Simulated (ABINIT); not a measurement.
Runs of ABINIT 10.8.3 (patched build) on LaSb. Symmetry: Fm-3m, No. 225, cubic system. The conventional cell has a = 6.490 Å, b = 6.490 Å, c = 6.490 Å, α = 90.00°, β = 90.00°, γ = 90.00°. La (site symmetry m-3m) is surrounded by 6 Sb at 3.25 Å. Sb (site symmetry m-3m) has 6 La at 3.25 Å as nearest neighbours. 

```csv
task,level,potentials or basis,k mesh,cutoff (eV),fine-grid cutoff,mesh quality,gap on the mesh (eV),pressure (GPa)
single point,LDA,JTH PAW LDA v2.0,3 × 3 × 3,680,1278.94 eV,coarse,none,(b)
band structure,LDA,JTH PAW LDA v2.0 sp,7 × 7 × 7,680,1278.94 eV,not flagged,none,-2.2
single point,r2SCAN,JTH PAW PBE v2.0,6 × 6 × 6,816,1414.99 eV,not flagged,none,(a)
single point,LDA,JTH PAW LDA v2.0,9 × 9 × 9,680,1278.94 eV,not flagged,none,-2.3
band structure,LDA,JTH PAW LDA v2.0,7 × 7 × 7,680,1278.94 eV,not flagged,none,-2.3
band structure,AM05,JTH PAW PBE v2.0,7 × 7 × 7,680,1278.94 eV,not flagged,none,-0.7
band structure,revPBE,JTH PAW PBE v2.0,7 × 7 × 7,680,1278.94 eV,not flagged,none,2.6
band structure,HCTH407,JTH PAW PBE v2.0,7 × 7 × 7,680,1278.94 eV,not flagged,none,3.4
single point,PBEsol,JTH PAW PBE v2.0,3 × 3 × 3,680,1278.94 eV,coarse,none,-0.7
single point,r2SCAN,JTH PAW PBE v2.0,3 × 3 × 3,816,1414.99 eV,coarse,none,2.6
band structure,WC,JTH PAW PBE v2.0,7 × 7 × 7,680,1278.94 eV,not flagged,none,-0.8
```

Alike in all rows: no spin polarisation; cell as given; smearing fermi-dirac 0.05 eV.

**Question.** Estimate the missing entries.

**Answer.** (a) 2.1; (b) -2.1.

Caveats: some runs use coarse meshes; the PAW data sets were made with another functional, which shifts forces and pressure a little (some runs); spin-orbit coupling is left out, which moves the levels of the heavy elements (some runs); this set keeps more shells in the core, which shifts pressures and gaps (some runs).

A k mesh can miss the band edges, and the runs leave out spin-orbit coupling on La, Sb.

A gap of «none» marks a metal or a gap under the smearing width.

The runs don't all hold the same shells in valence.

Runs at the PBE level aren't shown here.

Run times: 11 timed runs behind this (inputs of 2 atoms) took 12 s to 5.3 min of wall time each (median 2.6 min), on one thread of Arm Neoverse V1 or Arm Neoverse V2. Of these: PBEsol single point, 22 s; LDA single point (2 runs), 12 to 88 s each; WC band structure, 3.2 min; AM05 band structure, 3.6 min; HCTH407 band structure, 5 min; revPBE band structure, 5.3 min. Launch command: `abinit run.abi > log 2>&1`. Each time covers all that its run computed. The hosts were shared, so the times are rough.
